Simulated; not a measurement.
# Defects and dopants in LaI

Calculated with a plane-wave PAW code (scalar-relativistic, PAW set soft_2), not measured. The host crystal, relaxed (Kohn–Sham gap 0.00 eV):

```xyz
4
Lattice="3.9865 0.0000 0.0000 -1.9933 3.4524 0.0000 0.0000 0.0000 9.6786" Properties=species:S:1:pos:R:3 pbc="T T T"
La    0.0000    0.0000    0.0000
La    0.0000    0.0000    4.8393
I     0.0000    2.3016    2.4196
I     1.9933    1.1508    7.2589
```

Atoms are relaxed in small periodic supercells at the host's cell. Formation energies are those of the neutral defect, with atoms from and to the elements' standard states and no corrections; they are left out where an element with a U changes, an open 4f shell is known to end too high at times, atoms moved far or the cell holds a carrier in a band. Distances are those to the atoms of the nearest element, out to 1.25 times the shortest (mean and range); atoms of other elements can lie among them. They are left out where the atom moved off its site or the cell is too small to hold the shell. Moments under 0.05 μB aren't shown.

```csv
defect,method,host atoms,formation energy (eV),"nearest element, host → defect (Å)",notes
H interstitial,PBE,32,-0.52,–,b c
Cl on a I site,PBE,32,-0.71,6 La: 3.34 → 3.27 (3.25 to 3.28),b
I on a La site,PBE,32,?,?,a
I vacancy,PBE,32,3.28,6 La: 3.34 → 3.28,b
```

Notes: a, atoms kept the symmetry of the start, so a distorted state could lie lower; b, one start alone; c, one start site alone, and another structure may lie lower.

Task: Fill in the withheld row.

Result: formation energy (eV): 0.18; nearest element, host → defect (Å): 6 I: 3.34 → 3.50.

Among the PBE rows the formation energy rises in the order Cl on a I site (-0.71), H interstitial (-0.52), I on a La site (0.18), I vacancy (3.28).

Caveats: small cells.

Wall time of the runs, where recorded: PBE cell relaxation (4 runs, 4 atoms), 8.4 to 11 s each; PBE single point (4 runs, 32 atoms), 12 to 15 s each; PBE relaxation (4 runs, 31 to 33 atoms), 65 s to 5.3 min each. They ran on 8 threads of Arm Neoverse V1 or Intel Xeon Platinum 8259CL (Skylake/Cascade Lake). Launch command: `dft run input.yaml --threads 8 --pin off --max-ram 14336MiB --backend cpu --events-out ev --progress --plain --runs-dir out`. The times give a sense of scale, and aren't a controlled comparison. The machines were shared, and the program was a development build.
